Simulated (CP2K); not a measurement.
# GaN under changes of volume

One of the cells (11.444 Å³/atom); the others are scaled copies at fixed shape and fractional positions:

```xyz
2
Lattice="3.1869 0.0000 0.0000 1.5935 2.7600 0.0000 1.5935 0.9200 2.6021" Properties=species:S:1:pos:R:3 pbc="T T T"
Ga    0.0000    0.0000    0.0000
N     1.5935    0.9200    0.6505
```

The cell is a database's computed one.

- Program: CP2K 2026.2
- Functional: PBEsol
- Potentials or basis: POTENTIAL_UZH Ga GTH-PBE-q13, N GTH-PBE-q5; TZVP-MOLOPT-PBE-GTH basis
- Density cutoff: 6123 eV
- k mesh: 10 × 10 × 10
- Occupations: fermi-dirac, width 0.05 eV
- Spin: no spin polarisation

```csv
volume (Å³/atom),energy over the lowest point (meV/atom),pressure (GPa),gap on the mesh (eV)
10.757,38.34,15.4,1.98
10.986,16.69,10.3,1.84
11.215,5.29,5.8,1.71
11.444,0.00,1.7,1.59
11.673,0.21,-1.9,1.46
11.902,?,?,?
12.131,14.90,-8.1,1.22
```

What does the run at 11.902 Å³/atom give?

Energy over the lowest point 5.35 meV/atom; pressure -5.2 GPa; gap on the mesh 1.34 eV.

Worked out: A Birch-Murnaghan fit of order 3 (a polynomial in V^(-2/3)) to the other rows has its minimum at 11.53 Å³/atom with B0 = V·E''(V) = 189 GPa (rough, since the energies scatter). It gives 5.85 meV/atom at 11.902 Å³/atom, against the run's 5.35, and -dE/dV = -5.1 GPa, against -5.2. A straight line through the other rows of the gap, of slope -6.3 eV per unit of ln V (its deformation potential), gives 1.34 eV, against the run's 1.34.

Energies are extrapolated to zero smearing.

Caveats: the potentials were made for another functional, which shifts forces and pressure; the basis of atomic orbitals isn't converged, which shifts pressures, moduli and gaps; the run breaks the cell's symmetry a little (some runs).

Spin-orbit coupling on Ga is left out.

Run times: 7 timed runs behind this (PBEsol single point; inputs of 2 atoms) needed 50 to 89 s of wall time each (median 55 s), on 2 threads of Arm Neoverse V1. Launch command: `OMP_NUM_THREADS=2 cp2k.psmp -i gan_eos.inp -o gan_eos.out`. The hosts were shared with other jobs.
